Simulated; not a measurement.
Axial (c/a) deformation path in NaScSe₂

All numbers below come from DFT PBE, scalar-relativistic, plane waves, PAW. Cutoff 420 eV, Γ-centred 9×9×9 k-points, Gaussian smearing of 0.05 eV. No spin polarisation. Energies are free energies at this smearing, counted from the undisturbed cell; pressure is positive in compression.

The undisturbed cell (as given, not relaxed at this level; it stands at 1.0 GPa, and it needn't be the usual structure):

```
CELL_PARAMETERS angstrom
1.95955 1.13135 6.90267
-1.95955 1.13135 6.90267
0.00000 -2.26269 6.90267
ATOMIC_POSITIONS crystal
Na 0.00000 0.00000 0.00000
Sc 0.50000 0.50000 0.50000
Se 0.23958 0.23958 0.23958
Se 0.76042 0.76042 0.76042
```

At fixed volume and fractional coordinates, lengths along (0.000, 0.000, 1.000) are scaled against those across it; ρ is that ratio over its starting value.

```csv
ρ,ΔE (meV/atom),pressure (GPa),gap on the mesh (eV)
0.800,109.5,0.0,1.08
0.850,62.3,0.4,1.22
0.920,17.9,0.8,1.43
0.960,4.6,0.9,1.42
1.000,0.0,1.0,1.29
1.050,6.5,1.1,1.11
1.100,26.5,?,?
1.200,105.2,?,?
1.300,232.8,0.9,0.00
```

Where the gap reads zero the k-mesh, chosen for the insulator, is on the coarse side.

(1) Give the withheld values.

Results:

(1) pressure (GPa) at ρ = 1.100: 1.1; gap on the mesh (eV) at ρ = 1.100: 0.90; pressure (GPa) at ρ = 1.200: 1.1; gap on the mesh (eV) at ρ = 1.200: 0.45.

Time and hardware: 9 of the runs behind this (PBE single point; inputs of 4 atoms) needed 3.9 to 4.6 s of wall time each (median 4 s), on one thread (processor not recorded). The program was a development build.
